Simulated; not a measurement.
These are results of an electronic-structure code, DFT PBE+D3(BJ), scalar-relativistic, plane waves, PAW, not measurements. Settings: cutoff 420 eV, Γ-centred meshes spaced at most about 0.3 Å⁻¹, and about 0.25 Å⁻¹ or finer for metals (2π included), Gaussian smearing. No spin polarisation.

Temperature and zero-point effects are left out.

Problem. Order these relaxed structures of HgTe by energy, lowest first, with the energy over the lowest of them.
A.

```xyz
2
Lattice="0.0000 3.0198 3.0198 3.0198 0.0000 3.0198 3.0198 3.0198 0.0000" Properties=species:S:1:pos:R:3 pbc="T T T"
Hg    0.0000    0.0000    0.0000
Te    3.0198    3.0198    3.0198
```

B.

```xyz
2
Lattice="0.0000 3.2729 3.2729 3.2729 0.0000 3.2729 3.2729 3.2729 0.0000" Properties=species:S:1:pos:R:3 pbc="T T T"
Hg    0.0000    0.0000    0.0000
Te    4.9094    4.9094    4.9094
```

Solution. B (0 meV/atom), A (43 meV/atom). Forms: B zinc blende type, F-43m; A rock salt type, Fm-3m. Counting Te atoms around Hg (those within 1.25 times the shortest such distance or 1.15 times the sum of covalent radii): B has Hg 4; A has Hg 6. Origin: A, reached from a cell as deposited in COD; B, reached from a Materials Project cell.

These runs have no spin–orbit coupling, which can matter for Hg and Te. Cells relaxed within their symmetry can be saddle points. Some structure types and database cells were kept out of the candidates from the start, so a known form may be missing.
